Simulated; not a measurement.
## YbPd: energy less free atoms and pressure against volume per atom

Results calculated with an electronic-structure code, not measured. Periodic Kohn-Sham DFT of a crystal at fixed atoms; pressure and stress are positive in compression; the energy is the free energy less that of spherical unpolarised free atoms; site moments are those in the method's own spheres, positive along +z.

Cell of the first row (space group Pm-3m, No. 221):
```
YbPd
1.0
      3.3772     0.0000     0.0000
      0.0000     3.3772     0.0000
      0.0000     0.0000     3.3772
Yb Pd
1 1
Direct
  0.50000 0.50000 0.50000
  0.00000 0.00000 0.00000
```

Settings of every row: method all-electron LAPW; functional PBE; relativity scalar; k mesh 11x11x11; filling fermi-dirac; smearing width 0.03 eV; basis error target 1 meV/atom; nucleus gaussian.

Atom start moment: 0 on all atoms.

Limits: no spin-orbit coupling on heavy atoms; open f shell, the state may not be the lowest.

Limits of some rows: small gap, it may come from the mesh (row 4, 5).

| row | volume per atom (Å³) | energy less free atoms (eV/atom) | pressure (GPa) |
| --- | --- | --- | --- |
| 1 | 19.26 | -3.4009 | 9.702 |
| 2 | 20.069 | ? | ? |
| 3 | 20.478 | -3.4505 | 3.683 |
| 4 | 20.888 | -3.4578 | 2.09 |
| 5 | 21.707 | -3.4614 | -0.6 |

Question: what energy less free atoms and pressure should row 2 give?

Worked fit of energy less free atoms. Take u = (V_r/V)^(2/3) − 1 with V_r = 20.683 Å³ an atom, which is twice the finite (Eulerian) strain; such expansions in the strain, on which the Birch-Murnaghan equation of state is built, carry the rest volume and the bulk modulus. The shown rows have u = 0.04867, 0.00666, -0.00655, -0.0317. Least squares give energy less free atoms = −3.45467 + 0.5638 × u + 11.112 × u² eV/atom; a straight line predicts inner rows, each left out in turn, worse (root mean square 0.011 against 0.00017 eV/atom). The rows lie off it by 0.0000, -0.0001, 0.0001, 0.0000. The withheld row has u = 0.02029, so the fit gives −3.45467 + 0.5638 × (0.02029) + 11.112 × (0.02029)² = -3.4387 eV/atom.

The calculation gave -3.4388 eV/atom. The fit lies 0.0001 eV/atom (0.17 % of the column's range) above it, one unit of the last digit.

Worked fit of pressure. Take u = (V_r/V)^(2/3) − 1 with V_r = 20.683 Å³ an atom, which is twice the finite (Eulerian) strain; such expansions in the strain, on which the Birch-Murnaghan equation of state is built, carry the rest volume and the bulk modulus. The shown rows have u = 0.04867, 0.00666, -0.00655, -0.0317. Least squares give pressure = 2.8623 + 121.534 × u + 390.05 × u² GPa; a straight line predicts inner rows, each left out in turn, worse (root mean square 0.4 against 0.014 GPa). The rows lie off it by 0.001, -0.006, 0.007, -0.002 (root mean square 0.0047 GPa). The withheld row has u = 0.02029, so the fit gives 2.8623 + 121.534 × (0.02029) + 390.05 × (0.02029)² = 5.489 GPa.

The calculation gave 5.485 GPa. The fit lies 0.004 GPa (0.039 % of the column's range) above it; its largest miss of a shown row is 0.007 GPa.

Cost: 5 timed runs behind this (inputs of 2 atoms) took 18 to 30 s of wall time each (median 20 s), on one thread (processor not recorded). The program was a development build.
